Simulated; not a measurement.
Input of a run:

Contents of input.yaml:

```yaml
crystal:
  lattice:
    - [3.164, 0.0, 0.0]
    - [0.0, 3.164, 0.0]
    - [0.0, 0.0, 3.164]
  atoms:
    - { symbol: Hf, position: [0.502189, 0.495616, 0.504696] }
    - { symbol: Co, position: [-0.00015, 0.005866, 0.00876], spin: 2.0 }
kpoints:
  mp_grid: { grid: [8, 8, 8] }
scf:
  occupations: { method: fermi_dirac, width: 0.05 }
hamiltonian:
  xc: pbe
  pseudopotentials: { kind: all_electron, lapw: { basis_error: 0.001 } }
magnetization:
  spin_polarized: true
output:
  forces: true
  stress: true
  eigenvalues: true
  populations: true
```

Potentials or basis: all-electron LAPW, scalar-relativistic.

Run with:

```bash
$ dft run input.yaml --threads 2 --pin off --max-ram 6144MiB --backend cpu --events-out ev --progress --plain --runs-dir out
```

**Question.** Predict the net moment.

**Answer.** 0.93 μB per cell.

**Question.** What does it give for the largest force?

**Answer.** 0.174 eV/Å.

Forces in eV/Å, atoms in the order of the input:
```
Hf  -0.036  0.158  0.063
Co   0.036 -0.158 -0.063
```

The run has no spin-orbit coupling, so splittings on Hf are missing.

Cost: the PBE single point behind this (2 atoms in its input) took 7 min (wall time) on 2 threads of Intel Xeon at 2.5 GHz (Skylake/Cascade Lake), with a peak memory of 1.4 GiB. The host was shared with other jobs. The program was a development build.
